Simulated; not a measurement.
# BaTiO3 (P1): notebook

The runs below take BaTiO3 through relaxation of cell and atoms, single point, with RPBE, PBE, LDA, PBE+U.

Program: an electronic-structure code. These are calculated values, not measurements. Logs are shortened: lines on timing, memory, paths and dates and some standing lists are left out, and cuts for length are marked.

## 1. The structure

The typed cell holds 10 atoms: a = 4.000 Å, b = 4.000 Å, c = 8.036 Å, α = 90.00°, β = 90.00°, γ = 90.00°.

## 2. Relaxation of cell and atoms, RPBE

input.yaml reads:

```yaml
crystal:
  lattice:
    - [3.9998, 0.0, 0.0]
    - [0.0, 3.9998, 0.0]
    - [0.0, 0.0, 8.036]
  atoms:
    - { symbol: Ba, position: [0.99933387, 0.00148967, 0.00205798] }
    - { symbol: Ba, position: [0.00066613, 0.99851033, 0.49794202] }
    - { symbol: Ti, position: [0.48935347, 0.49786156, 0.23992239] }
    - { symbol: Ti, position: [0.51064653, 0.50213844, 0.74207761] }
    - { symbol: O, position: [0.50279005, 0.50209599, 0.01077264] }
    - { symbol: O, position: [0.49720995, 0.49790401, 0.50522736] }
    - { symbol: O, position: [0.50567457, 0.00167772, 0.25809841] }
    - { symbol: O, position: [0.49432543, 0.99832228, 0.75690159] }
    - { symbol: O, position: [0.00776503, 0.499712, 0.26264036] }
    - { symbol: O, position: [0.99223497, 0.500288, 0.75235964] }
hamiltonian:
  xc: rpbe
  pseudopotentials: { kind: paw }
kpoints:
  mp_grid: { grid: [7, 7, 4] }
scf:
  occupations: { method: fermi_dirac, width: 0.05 }
output:
  forces: true
  stress: true
  eigenvalues: true
  write_density: true
  write_potential: true
  elf: true
  volumetric_format: npy
relax:
  f_tol: 0.01
  max_steps: 40
  cell: { stress_tol: 0.05 }
```

Potentials or basis: built-in PAW.

Started as:

```
$ dft run input.yaml --threads 4 --pin off --max-ram 11264MiB --backend cpu --events-out ev --progress --plain --runs-dir out
```

The log of the run:

```text
Warning: RAYON_NUM_THREADS=4 ignored (pool sized by the plan → 4); use --threads N
Engine: dft, aarch64-unknown-linux-gnu
Pseudopotentials: kind: paw
Pseudopotential: Ba, paw, valence charge 10, recommended cutoff 420 eV (normal), Ba.paw
Pseudopotential: Ti, paw, valence charge 12, recommended cutoff 420 eV (normal), Ti.paw
Pseudopotential: O, paw, valence charge 6, recommended cutoff 420 eV (normal), O.paw
Functional definition: RPBE
  parameter kappa = 0.804
  parameter beta = 0.06672455060314922
  exchange = rpbe_x(kappa = kappa, mu = beta*pi^2/3)
  correlation = pbe_c(beta = beta)
Crystal: 10 atoms, lattice volume = 128.563 Å³
Basis set: ecut = 420 eV, 2475 PW (Γ), exchange–correlation on 54×54×108 points (8 copies of the dense FFT grid, shifted against one another)
Bands: 50, of which v1, the nominal top of the filled ones, is band 40 counted from 1 (39 counted from 0)
Symmetry: 1 space group operations
Space group: P1 (ITA 1), of the structure as read, at distance tolerance 5.0e-5 Å
k-points: 99 of 196 (time reversal used)
Non-local potential: Ba, projectors of the file, l = 0: 3, l = 1: 2, l = 2: 2, l = 3: 2
Non-local potential: Ti, projectors of the file, l = 0: 3, l = 1: 2, l = 2: 3, l = 3: 1
Non-local potential: O, projectors of the file, l = 0: 2, l = 1: 2, l = 2: 1
PAW form: soft (Blöchl's): semilocal exchange-correlation on the pseudo side does not see the compensation charge
PAW frozen core: Ba, regenerated for the run's functional, and the local potential with it (the file was generated under x = pbe(κ = 0.804, μ = 0.2195149727645171), c = pbe(β = 0.06672455060314922))
PAW frozen core: Ti, regenerated for the run's functional, and the local potential with it (the file was generated under x = pbe(κ = 0.804, μ = 0.2195149727645171), c = pbe(β = 0.06672455060314922))
PAW frozen core: O, regenerated for the run's functional, and the local potential with it (the file was generated under x = pbe(κ = 0.804, μ = 0.2195149727645171), c = pbe(β = 0.06672455060314922))
PAW one-centre angular grid: Ba, 194 points (default); XC on 64 Gauss nodes
PAW one-centre angular grid: Ti, 590 points (default); XC on 64 Gauss nodes
PAW one-centre angular grid: O, 110 points (default); XC on 64 Gauss nodes
Initial density: superposition of atomic densities (neutral atoms: chi_scale 0, normalization atom), corrected by the library's trained network
Initial wavefunctions: pseudopotential atomic-orbital guess
Functional: x = rpbe, c = pbe(β = 0.06672455060314922)
SCF iter   1: F=—  HF=-20356.940768 eV  |F-HF|=—  |Δ(HF+E_count)|=         —  Δρ=3.62e-3  dr2=1.32e-2  ethr=1.77e-3  ⟨swp⟩=7.1  Hψ=21219  notcnv=0
preconditioner: auto → Resta (q_TF=auto, 2.521 Å⁻¹)  ε∞=5.8  [insulator: Δε(μ)=2.100 eV  Ē_g=11.989 eV  σ=0.050 eV  W_gap=1.00  n_scr=38 (ndim 8)  ℏωp=26.2 eV  f_vac=0.000  D(μ)=0.00/eV (n_scr^D=0)  ε∞_Penn≈5.8]
SCF iter   2: F=—  HF=-20356.939452 eV  |F-HF|=—  |Δ(HF+E_count)|=   1.32e-3  Δρ=1.81e-3  dr2=2.65e-3  ethr=1.65e-5  ⟨swp⟩=2.1  Hψ=9368  notcnv=0  defer=21
SCF iter   3: F=—  HF=-20356.940043 eV  |F-HF|=—  |Δ(HF+E_count)|=   5.91e-4  Δρ=4.94e-4  dr2=2.90e-4  ethr=3.31e-6  ⟨swp⟩=1.3  Hψ=4753  notcnv=0  defer=21
SCF iter   4: F=—  HF=-20356.940114 eV  |F-HF|=—  |Δ(HF+E_count)|=   7.10e-5  Δρ=9.75e-5  dr2=7.16e-6  ethr=3.63e-7  ⟨swp⟩=2.5  Hψ=7467  notcnv=0  defer=21
SCF iter   5: F=—  HF=-20356.938879 eV  |F-HF|=—  |Δ(HF+E_count)|=   1.24e-3  Δρ=3.81e-5  dr2=1.35e-6  ethr=8.95e-9  ⟨swp⟩=2.9  Hψ=9343  notcnv=0  defer=21
SCF iter   6: F=—  HF=-20356.938880 eV  |F-HF|=—  |Δ(HF+E_count)|=   9.05e-7  Δρ=1.11e-5  dr2=2.05e-7  ethr=1.69e-9  ⟨swp⟩=2.1  Hψ=7538  notcnv=0  defer=21
SCF iter   7: F=-20356.938880 eV  HF=-20356.938880 eV  |F-HF|=6.58e-10  |Δ(HF+E_count)|=   1.68e-7  Δρ=4.73e-6  dr2=1.22e-8  ethr=1.25e-10  ⟨swp⟩=14.2  Hψ=36958  notcnv=0
SCF 1 converged in 7 iterations: F = -20356.938880 eV  dr2 = 1.22e-8
[... 323 lines left out ...]
SCF iter   3: F=—  HF=-20357.278494 eV  |F-HF|=—  |Δ(HF+E_count)|=   4.24e-5  Δρ=1.52e-5  dr2=2.07e-8  ethr=3.03e-10  ⟨swp⟩=2.0  Hψ=7939  notcnv=0
SCF iter   4: F=—  HF=-20357.278497 eV  |F-HF|=—  |Δ(HF+E_count)|=   3.40e-6  Δρ=7.03e-7  dr2=2.84e-10  ethr=2.59e-11  ⟨swp⟩=2.0  Hψ=8889  notcnv=0
iter 5 did not close the SCF: its close was put off for the readings that it lacked (scf_convergence_deferred on its scf_iter line)
SCF iter   5: F=-20357.278497 eV  HF=-20357.278497 eV  |F-HF|=8.37e-11  |Δ(HF+E_count)|=  8.22e-10  Δρ=2.13e-7  dr2=5.62e-11  ethr=1.00e-12  ⟨swp⟩=2.3  Hψ=7813  notcnv=0
SCF iter   6: F=-20357.278497 eV  HF=-20357.278497 eV  |F-HF|=3.64e-12  |Δ(HF+E_count)|=  9.46e-11  Δρ=4.83e-8  dr2=4.28e-12  ethr=1.00e-12  ⟨swp⟩=6.0  Hψ=24281  notcnv=0
SCF 25 converged in 6 iterations: F = -20357.278497 eV  dr2 = 4.28e-12
relax step  25: F+E_penalty+E_count = -20357.27849699 eV  Δ(F+E_penalty+E_count) = -1.501e-3 eV  max|allowed force component| = 7.179e-3 eV/Å  Δτ_max = 0.0000 Å  P = +0.019 GPa  Ω = 141.041 Å³  stress off target by 4.58e-2 GPa  SCF on the basis re-selected at this cell (its energy is not comparable with the rows above)  (6 SCF iters)
basis re-selected at this cell: Δ(F+E_penalty+E_count) = -1.501e-3 eV, ΔP = +0.006 GPa vs the last step (what re-selecting the basis moved, of the pressure what is left beyond the Pulay correction that the steps carried, after the strain that the cell walked since its last selection, with what the two solves' SCF thresholds leave and, on support functions, any second-order correction that the steps lacked; it is no measure of the basis error at this ecutwfc). This SCF's stress stands 4.58e-2 GPa from its target on what of the cell is left free (relax.cell.stress_tol is 5.00e-2 GPa) and its largest allowed force component is 7.18e-3 eV/Å (relax.f_tol is 1.00e-2 eV/Å): within both
SCF converged after 6 iterations
Free energy (F): -20357.278497 eV
Harris-Foulkes:  -20357.278497 eV  (|F-HF|=3.64e-12)
Internal energy: -20357.278497 eV  (E = F + TS)
E sigma→0 (E₀):  -20357.278497 eV
Fermi energy:    10.567638 eV
--- Per-component energies (eV) ---
  E_band       = -372.137230
  E_kinetic    = 1935.955865
  E_local      = -4555.397322  (includes V_loc(G=0)·N_el)
  E_nonlocal   = 399.446008
  E_hartree    = 1775.332667
  E_xc         = -983.976633
  E_vxc        = -1089.748119  (∫ρ·V_xc dr)
  E_paw        = -13524.117976  (= ΣΔE_a)
  E_vpaw       = -613.073650  (= ΣTr[D̂ρ^β])
  E_aug_tail   = 0.014668  (compensation charges beyond the density's cutoff)
  E_ewald      = -5404.205931
  E_core_change = -0.329842  (= ΣΔE_core)
  E_smearing   = -0.000000  (= −TS)
  E_closure    = -0.000000  (closes the sum)
  Σ components = -20357.278497   (vs F -20357.278497, Δ=0.00e0)
--- Forces (eV/Å), atoms counted from 1 ---
  atom   1  Ba     0.00240731    -0.00097464    -0.00156786
  atom   2  Ba    -0.00140044     0.00093719     0.00003865
  atom   3  Ti     0.00628739     0.00412619     0.00226764
  atom   4  Ti    -0.00717927    -0.00414363     0.00097671
  atom   5  O      0.00067804     0.00075986    -0.00015885
  atom   6  O     -0.00009660    -0.00066653    -0.00059091
  atom   7  O     -0.00212510    -0.00330109     0.00033354
  atom   8  O      0.00277695     0.00344014     0.00123104
  atom   9  O     -0.00583963     0.00064847    -0.00169589
  atom  10  O      0.00449138    -0.00082597    -0.00084491
  max |Σ_I F_I| component: 1.08e-5 eV/Å
--- Stress (GPa, compression-positive) ---
       -0.020247      -0.003762       0.000733
       -0.003762       0.045625      -0.000047
        0.000733      -0.000047       0.030657
  P = ⅓ Tr σ = 0.0187 GPa (0.187 kbar)
--- Band table (eV; the first three rows and the last of 99) ---
  k-point 0: bands = ["-47.2255", "-47.2249", "-23.5274", "-23.5072", "-23.4302", "-23.4293", "-23.3463", "-23.3454", "-15.9148", "-15.8639", "-7.6267", "-7.5363", "-6.9788", "-6.9131", "-6.8365", "-6.8243", "-1.1102", "-1.0716", "-0.9948", "-0.9923", "-0.9170", "-0.7529", "5.6390", "6.6711", "6.7581", "6.9003", "6.9749", "7.0390", "7.1741", "7.2172", "7.3123", "7.5347", "7.6673", "7.7664", "8.0224", "8.2413", "8.3279", "8.3544", "8.5726", "8.6409", "11.8345", "11.8751", "12.1236", "12.3727", "12.9690", "13.0091", "13.6215", "13.7151", "13.7591", "14.0462"]
  k-point 1: bands = ["-47.2255", "-47.2249", "-23.5245", "-23.5102", "-23.4302", "-23.4294", "-23.3463", "-23.3455", "-15.9074", "-15.8714", "-7.6040", "-7.5379", "-6.9835", "-6.9352", "-6.8344", "-6.8255", "-1.0658", "-1.0624", "-0.9979", "-0.9815", "-0.9282", "-0.8031", "5.8048", "6.6671", "6.7465", "6.8052", "6.9331", "7.0046", "7.2006", "7.2583", "7.3507", "7.5885", "7.6251", "7.7603", "7.9592", "8.1799", "8.2605", "8.3400", "8.5728", "8.6264", "11.8612", "11.8807", "12.2502", "12.4471", "12.8499", "12.9054", "13.6611", "13.7121", "13.9872", "14.2229"]
  k-point 2: bands = ["-47.2255", "-47.2249", "-23.5176", "-23.5171", "-23.4301", "-23.4295", "-23.3462", "-23.3456", "-15.8897", "-15.8893", "-7.5603", "-7.5598", "-6.9732", "-6.9726", "-6.8299", "-6.8293", "-1.0425", "-1.0421", "-0.9555", "-0.9551", "-0.9221", "-0.9217", "6.2261", "6.2264", "6.8343", "6.8349", "6.9114", "6.9120", "7.2574", "7.2579", "7.4585", "7.4589", "7.8114", "7.8119", "7.8830", "7.8834", "8.3005", "8.3010", "8.5934", "8.5939", "11.8847", "11.8854", "12.5517", "12.5521", "12.6634", "12.6638", "13.6982", "13.6988", "14.5058", "14.5062"]
  k-point 98: bands = ["-47.2245", "-47.2239", "-23.5213", "-23.5077", "-23.4343", "-23.4335", "-23.3955", "-23.3944", "-15.8106", "-15.7895", "-7.5135", "-7.2387", "-6.9843", "-6.9154", "-6.7153", "-6.6648", "-1.2840", "-1.1459", "-1.0725", "-1.0428", "-0.9181", "-0.8755", "5.4416", "5.5511", "5.8610", "6.1009", "6.3549", "6.5052", "6.6839", "6.7764", "6.7999", "6.9317", "7.1975", "7.2917", "8.0225", "8.0829", "8.1095", "8.3397", "8.4709", "8.8659", "12.2652", "12.7488", "12.8819", "12.9269", "13.1768", "13.2318", "13.9706", "14.5064", "14.9564", "15.7908"]
--- Relaxed structure (22 steps of the walk, 17 accepted, 3 SCFs on fresh bases) ---
  F+E_penalty+E_count = -20357.27849699 eV   max|allowed force component| = 7.179e-3 eV/Å   (the final SCF, on the basis selected at the relaxed cell)
  cell:  # Å, volume = 141.0411 Å³
    - [3.968782386040361, 0.00178964508952863, -2.7460129379383456e-5]
    - [0.00178964508952863, 4.129978207380009, 3.1138279147115792e-6]
    - [-5.5170158431102915e-5, 6.255993080309577e-6, 8.604796994394006]
  atoms:
    - { symbol: Ba, position: [0.9989124716165958, -0.009151541007337649, -0.009679342699691035] }
    - { symbol: Ba, position: [0.0010494755683684606, 1.0091534845652996, 0.4903053562257429] }
    - { symbol: Ti, position: [0.49721578002751693, 0.47556768431264823, 0.23236552660343776] }
    - { symbol: Ti, position: [0.502809125758285, 0.5244337589396111, 0.7323703715793956] }
    - { symbol: O, position: [0.4996328078961016, 0.49829025885873746, 0.021998275162586955] }
    - { symbol: O, position: [0.5003565253630041, 0.5017019930143792, 0.522001447852006] }
    - { symbol: O, position: [0.5016850623254979, 0.029460794810482083, 0.2571720739488729] }
    - { symbol: O, position: [0.4983084939756514, 0.9705380944788123, 0.7571659303299033] }
    - { symbol: O, position: [0.002499252926419593, 0.5204894880254415, 0.2621520028756834] }
    - { symbol: O, position: [0.9975310045425599, 0.47951598400192735, 0.7621483581220634] }
```

Wall time 12 min (4 threads of Arm Neoverse V1, shared host); peak memory 0.84 GiB.

Results:

| Property | Result |
| --- | --- |
| Free energy | -20357.2785 eV |
| Relaxed volume | 14.10 Å³/atom |
| Relaxed cell | a = 3.969 Å, b = 4.130 Å, c = 8.605 Å, α = 90.00°, β = 90.00°, γ = 89.95° |
| Space group after relaxing (to 0.05 Å) | Pmc2_1 (No. 26) |
| Energy gained by relaxing | 34.0 meV/atom |
| Ionic steps | 20 |
| Pressure after relaxing | 0.0 GPa |
| Largest force after relaxing | 0.008 eV/Å |
| Band gap on the k mesh | 2.62 eV |

Forces on the atoms (eV/Å):
```
Ba   0.002 -0.001 -0.002
Ba  -0.001  0.001  0.000
Ti   0.006  0.004  0.002
Ti  -0.007 -0.004  0.001
O    0.001  0.001  0.000
O    0.000 -0.001 -0.001
O   -0.002 -0.003  0.000
O    0.003  0.003  0.001
O   -0.006  0.001 -0.002
O    0.004 -0.001 -0.001
```

The path:
| step | energy change (eV) | largest force (eV/Å) | volume (Å³) |
| --- | --- | --- | --- |
| 1 | 0.0000 | 0.9707 | 128.56 |
| 2 | -0.0865 | 1.0127 | 135.74 |
| 3 | -0.1531 | 0.9194 | 139.47 |
| 4 | -0.2019 | 0.4624 | 142.39 |
| 5 | -0.2715 | 0.0932 | 139.37 |
| 6 | -0.2795 | 0.0122 | 138.87 |
| 7 | -0.2800 | 0.0047 | 138.86 |
| 8 | -0.2800 | 0.0017 | 138.91 |
| 9 | -0.2800 | 0.0048 | 138.91 |
| 10 | -0.3302 | 0.0044 | 138.91 |
| 11 | -0.3315 | 0.0047 | 139.57 |
| 12 | -0.3310 | 0.0078 | 140.26 |
| 13 | -0.3307 | 0.0051 | 140.41 |
| 14 | -0.3308 | 0.0126 | 140.41 |
| 15 | -0.3310 | 0.0059 | 140.43 |
| 16 | -0.3309 | 0.0050 | 140.46 |
| 17 | -0.3306 | 0.0130 | 140.60 |
| 18 | -0.3376 | 0.0135 | 140.60 |
| 19 | -0.3381 | 0.0083 | 141.04 |
| 20 | -0.3396 | 0.0083 | 141.04 |

Final structure:
```
Ba Ti O
1.0
     3.96878    0.00179   -0.00003
     0.00179    4.12998    0.00000
    -0.00006    0.00001    8.60480
Ba Ti O
2 2 6
Direct
  0.99891 0.99085 0.99032
  0.00105 0.00915 0.49031
  0.49722 0.47557 0.23237
  0.50281 0.52443 0.73237
  0.49963 0.49829 0.02200
  0.50036 0.50170 0.52200
  0.50169 0.02946 0.25717
  0.49831 0.97054 0.75717
  0.00250 0.52049 0.26215
  0.99753 0.47952 0.76215
```

Levels at points of the mesh, in eV from the valence-band top:
```tsv
k point	band 36	band 37	band 38	band 39	band 40	band 41	band 42	band 43	band 44	band 45
(0.00, 0.00, 0.00)	-0.97	-0.89	-0.86	-0.64	-0.58	2.62	2.66	2.91	3.16	3.75
(0.00, 0.00, -0.50)	-1.33	-0.92	-0.92	-0.62	-0.62	2.67	2.67	3.34	3.34	3.45
```

Caveat: odd divisions of the mesh miss points on the zone boundary, where band edges often lie, so the gap on the mesh can be too wide; the plane-wave basis is chosen anew once the cell has moved, so the energies of steps on either side of that aren't comparable; the pressure holds a Pulay correction of +0.4 GPa for the finite cutoff; spin-orbit coupling is left out, which moves the levels of the heavy elements; the PAW data sets come from PBE, with cores solved anew for the run's functional, which leaves a small shift of forces and pressure. RPBE and its kin give volumes clearly too large for solids.

## 3. Single point, PBE

Edit input.yaml of step 2 so:

```diff
@@ -17,3 +17,3 @@
 hamiltonian:
-  xc: rpbe
+  xc: pbe
   pseudopotentials: { kind: paw }
@@ -23,2 +23,4 @@
   occupations: { method: fermi_dirac, width: 0.05 }
+basis:
+  ecutwfc: "800 eV"
 output:
@@ -31,5 +33 @@
   volumetric_format: npy
-relax:
-  f_tol: 0.01
-  max_steps: 40
-  cell: { stress_tol: 0.05 }
```

Potentials or basis: built-in PAW.

Started as:

```
$ dft run input.yaml --threads 4 --pin off --max-ram 11264MiB --backend cpu --events-out ev --progress --plain --runs-dir out
```

Wall time 51 s (4 threads of Arm Neoverse V1, shared host); peak memory 1.4 GiB.

The run converged. Its results:

- Free energy: -20319.1604 eV
- Pressure: 3.1 GPa
- Largest force: 0.962 eV/Å
- Band gap on the k mesh: 2.05 eV

Forces in eV/Å, atoms in the order of the input:
```
Ba  -0.020 -0.034 -0.208
Ba   0.014  0.035  0.036
Ti  -0.066 -0.021  0.960
Ti   0.077  0.021 -0.754
O   -0.067 -0.046 -0.324
O    0.098  0.056  0.908
O   -0.025 -0.006 -0.361
O    0.019 -0.001  0.063
O    0.075  0.027 -0.591
O   -0.106 -0.031  0.271
```

Stress tensor (GPa, compression positive):
```
2.94 0.02 0.07
0.02 2.32 0.00
0.07 0.00 4.00
```

Levels at points of the mesh, in eV from the valence-band top:
| k point | band 37 | band 38 | band 39 | band 40 | band 41 | band 42 | band 43 | band 44 |
| --- | --- | --- | --- | --- | --- | --- | --- | --- |
| (0.00, 0.00, 0.00) | -0.60 | -0.24 | -0.22 | -0.20 | 2.05 | 2.15 | 2.28 | 2.28 |
| (0.00, 0.00, -0.50) | -0.51 | -0.47 | -0.40 | -0.34 | 2.10 | 2.13 | 2.94 | 2.96 |

Caveat: odd divisions of the mesh miss points on the zone boundary, where band edges often lie, so the gap on the mesh can be too wide; spin-orbit coupling is left out, which moves the levels of the heavy elements.

[end of part 1 of 3]
